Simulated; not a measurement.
Crystal: CuPt.

```
Pt Cu
1.0
     1.36230    0.78652    4.24445
    -1.36230    0.78652    4.24445
     0.00000   -1.57305    4.24445
Pt Cu
1 1
Direct
  0.50000 0.50000 0.50000
  0.00000 0.00000 0.00000
```

The cell comes from a database or a generator and needn't be the stable form of this composition.

Base run:

* Program: an electronic-structure code
* Functional: PBEsol
* Potentials or basis: all-electron LAPW, non-relativistic
* Cutoff: 287 eV
* Density cutoff: 1149 eV
* Basis error allowed: 0.001 eV/atom
* k mesh: 11 × 11 × 11
* Occupations: fermi-dirac, width 0.05 eV
* Spin: no spin polarisation

Its results: pressure 17.1 GPa.

Problem. The run is repeated on the same cell with these changes: functional from PBEsol to LDA; potentials or basis from all-electron LAPW, non-relativistic to all-electron LAPW, scalar-relativistic. What comes out?

Solution. Pressure -9.6 GPa.

Caveats: relativity is left out, which matters for the heavier elements (some runs).

Not every run made on this cell is shown here.

Wall time of the runs with 2 atoms in the input: LDA band structure, 62 s on one thread of Intel Xeon at 2.7 GHz; PBEsol band structure, 63 s on one thread of Arm Neoverse V2. This isn't a like-for-like benchmark. The hosts were shared, and the program was a development build.
